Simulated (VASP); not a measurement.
Wanted: the native input for a VASP 6.6.1 run.

```yaml
Task: single point
Functional: PBE
Potentials_or_basis: VASP PAW PBE potentials, release 64 (Ag, Pt)
Cutoff: 520 eV
k_mesh: 9 × 9 × 9
Occupations: fermi-dirac, width 0.08 eV
Spin: no spin polarisation
Dipole_correction: no
Further_INCAR_settings: ALGO = Normal; EDIFF = 1e-07; NBANDS = 28
```

The structure of AgPt3 lies in POSCAR:

```
AgPt3
1.0
    3.9000000000      0.0000000000      0.0000000000
    0.0000000000      3.9000000000      0.0000000000
    0.0000000000      0.0000000000      3.9000000000
Ag Pt
1 3
Direct
    0.0000000000      0.0000000000      0.0000000000
    0.0000000000      0.5000000000      0.5000000000
    0.5000000000      0.0000000000      0.5000000000
    0.5000000000      0.5000000000      0.0000000000
```

The input as run:

INCAR

```
ALGO = Normal ; EDIFF = 1E-7
ENCUT = 520 ; GGA = PE
ISIF = 2 ; ISMEAR = -1
LASPH = T ; LCHARG = F
LREAL = F ; LWAVE = F
NBANDS = 28 ; NELM = 60
PREC = Accurate ; SIGMA = 0.08
```

KPOINTS

```
k-points
0
Gamma
  9 9 9
```

Potentials or basis: VASP PAW PBE potentials, release 64 (Ag, Pt).

Command:

```console
$ cat potpaw_PBE.64/Ag/POTCAR potpaw_PBE.64/Pt/POTCAR > POTCAR
$ mpirun -np 1 vasp_std > vasp.out
```

It gave:

```yaml
Pressure: 18.3 GPa
Band_gap_on_the_k_mesh: none (metal or under the smearing width)
```

Caveat: so large a pressure means that the cell lies far from this level's equilibrium, or that cutoff or potentials fall short.

Wall time 32 s on 1 thread of Intel(R) Xeon(R) 6975P-C (Granite Rapids), on a shared host, peak memory 0.2 GiB.
